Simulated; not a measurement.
LaC2 under changes of volume

One of the cells (16.952 Å³/atom); the others are scaled copies at fixed shape and fractional positions:

```xyz
3
Lattice="-1.9670 1.9670 3.2860 1.9670 -1.9670 3.2860 1.9670 1.9670 -3.2860" Properties=species:S:1:pos:R:3 pbc="T T T"
La    0.0000    0.0000    0.0000
C     0.0000    0.0000    3.9235
C     0.0000    0.0000    2.6485
```

- Program: an electronic-structure code
- Functional: PBEsol
- Potentials or basis: built-in PAW
- Cutoff: 420 eV (not typed: the program's choice for these potentials)
- k mesh: 10 × 10 × 10
- Occupations: fermi-dirac, width 0.05 eV
- Spin: no spin polarisation

```csv
volume (Å³/atom),energy over the lowest point (meV/atom),pressure (GPa),largest force (eV/Å)
15.935,18.76,7.5,2.964
16.274,6.36,4.3,2.374
16.613,0.30,1.5,1.819
16.952,0.00,-1.1,1.296
17.291,?,?,?
17.630,14.43,-5.5,0.338
17.969,28.20,-7.4,0.102
```

**Question.** What does the run at 17.291 Å³/atom give?

**Answer.** Energy over the lowest point 4.87 meV/atom; pressure -3.4 GPa; largest force 0.803 eV/Å.

Worked out: A Birch-Murnaghan fit of order 3 (a polynomial in V^(-2/3)) to the other rows has its minimum at 16.80 Å³/atom with B0 = V·E''(V) = 127 GPa and B' = 4.1 at fixed shape and positions, which overstates the stiffness. It gives 4.88 meV/atom at 17.291 Å³/atom, against the run's 4.87, and -dE/dV = -3.4 GPa, against -3.4.

Energies are extrapolated to zero smearing.

Caveats: the PAW data sets come from PBE, with cores solved anew for the run's functional, which leaves a small shift of forces and pressure; forces of over 1 eV/Å show positions far from the minimum, so gaps and moduli don't describe the material at rest (some runs).

Time and hardware: 7 timed runs behind this (PBEsol single point; inputs of 3 atoms) took 2 to 2.8 s of wall time each (median 2.1 s), on 2 threads of Arm Neoverse V2. Launch command: `dft run input.yaml --threads 2 --pin off --max-ram 5632MiB --backend cpu --events-out ev --progress --plain --runs-dir out`. The hosts were shared with other jobs. The program was a development build.
